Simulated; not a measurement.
The system is Sb.

```
Sb
1.0
     3.35453    0.00000    0.00000
    -1.67727    2.90511    0.00000
     0.00000    0.00000    5.47016
Sb
2
Direct
  0.66667 0.33333 0.75000
  0.33333 0.66667 0.25000
```

This isn't the form of Sb at room conditions, which is rhombohedral.

Base run:

* Program: an electronic-structure code
* Functional: PBEsol
* Potentials or basis: all-electron LAPW, scalar-relativistic
* Cutoff: 156 eV
* Density cutoff: 626 eV
* Basis error allowed: 0.001 eV/atom
* k mesh: 9 × 9 × 5
* Occupations: fermi-dirac, width 0.05 eV
* Spin: no spin polarisation

Its results: pressure -1.6 GPa.

After a change of settings the same cell gave: pressure -2.7 GPa. Which change was it?
A. functional from PBEsol to LDA
B. functional from PBEsol to r2SCAN
C. k mesh from 9 × 9 × 5 to 7 × 7 × 4
D. occupations from fermi-dirac, width 0.05 eV to gaussian, width 0.01 eV; dispersion from none to D3(BJ)

A.

LDA binds more tightly than PBEsol, so the same cell stands under less pressure.

Not every run made on this cell is shown here.

Cost: 9 timed runs behind this (inputs of 2 atoms) took 2 to 12 s of wall time each (median 4.1 s), on 1 to 2 threads of various AMD EPYC and Arm Neoverse processors. The hosts were shared with other jobs. The program was a development build.
